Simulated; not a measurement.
Crystal: MoPt3.

```
Pt Mo
1.0
     2.79287    0.00000    0.00000
     0.00000    4.56468    0.00000
     0.00000    0.00000    4.89781
Pt Mo
3 1
Direct
  0.00000 0.50000 0.84710
  0.50000 0.00000 0.65647
  0.50000 0.50000 0.33798
  0.00000 0.00000 0.15846
```

The cell comes from a database or a generator and needn't be the stable form of this composition.

Base run:

* Program: an electronic-structure code
* Functional: r2SCAN
* Potentials or basis: all-electron LAPW, scalar-relativistic
* Cutoff: 253 eV (chosen from the basis error)
* Basis error allowed: 0.002 eV/atom
* k mesh: 9 × 6 × 6
* Occupations: fermi-dirac, width 0.05 eV
* Spin: no spin polarisation

Its results: pressure -6.4 GPa; largest force 0.109 eV/Å.

The run is repeated on the same cell with these changes: functional from r2SCAN to PBEsol. What comes out?

Pressure -10.8 GPa; largest force 0.060 eV/Å.

Wall-clock times with 4 atoms in the input: PBEsol band structure, 4.3 min; r2SCAN band structure, 4.9 min. They ran on 2 threads of Arm Neoverse V2. This isn't a like-for-like benchmark. The hosts were shared with other jobs. The program was a development build.
